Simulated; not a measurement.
Here is a calculation.

Contents of input.yaml:

```yaml
crystal:
  lattice:
    - [0.0, 2.211323, 2.211323]
    - [2.211323, 0.0, 2.211323]
    - [2.211323, 2.211323, 0.0]
  atoms:
    - { symbol: Ta, position: [0.5, 0.5, 0.5] }
    - { symbol: "N", position: [0.0, 0.0, 0.0] }
kpoints:
  mp_grid: { grid: [10, 10, 10] }
  band_path:
    path:
      - [0.0, 0.0, 0.0]
      - [0.5, 0.0, 0.5]
      - [0.5, 0.25, 0.75]
      - [0.375, 0.375, 0.75]
      - [0.0, 0.0, 0.0]
      - [0.5, 0.5, 0.5]
      - [0.625, 0.25, 0.625]
      - [0.5, 0.25, 0.75]
    npoints: 6
scf:
  occupations: { method: fermi_dirac, width: 0.05 }
hamiltonian:
  xc: r2scan
  pseudopotentials: { kind: all_electron, lapw: { basis_error: 0.001 } }
output:
  forces: true
  stress: true
  eigenvalues: true
```

Potentials or basis: all-electron LAPW, scalar-relativistic.

The run is started by

```sh
$ dft run input.yaml --threads 1 --pin off --max-ram 3072MiB --backend cpu --events-out ev --progress --plain --runs-dir out
```

What does it give for the band gap along the path?

None (metal or under the smearing width).

Estimate the pressure.

-6.1 GPa.

Levels at the corners of the path, in eV from the Fermi level:
| point | band 23 | band 24 | band 25 | band 26 | band 27 | band 28 |
| --- | --- | --- | --- | --- | --- | --- |
| Γ | -4.10 | -4.10 | -2.14 | -2.14 | -2.14 | 0.14 |
| X | -5.51 | -4.96 | -4.96 | 2.18 | 3.43 | 3.43 |
| W | -7.13 | -7.13 | -0.23 | -0.23 | 3.45 | 4.06 |
| K | -7.19 | -6.48 | -2.28 | 2.44 | 2.48 | 4.59 |
| Γ | -4.10 | -4.10 | -2.14 | -2.14 | -2.14 | 0.14 |
| L | -7.86 | -7.86 | 1.85 | 1.85 | 1.99 | 3.95 |
| U | -7.19 | -6.48 | -2.28 | 2.44 | 2.48 | 4.59 |
| W | -7.13 | -7.13 | -0.23 | -0.23 | 3.45 | 4.06 |

Caveat: spin-orbit coupling is left out, which moves the levels of the heavy elements.

Cost: a run of the r2SCAN band structure behind this (2 atoms in its input) took 21 s (wall time) on one thread of Arm Neoverse V1, with a peak memory of 0.41 GiB. The host was shared with other jobs. The program was a development build.
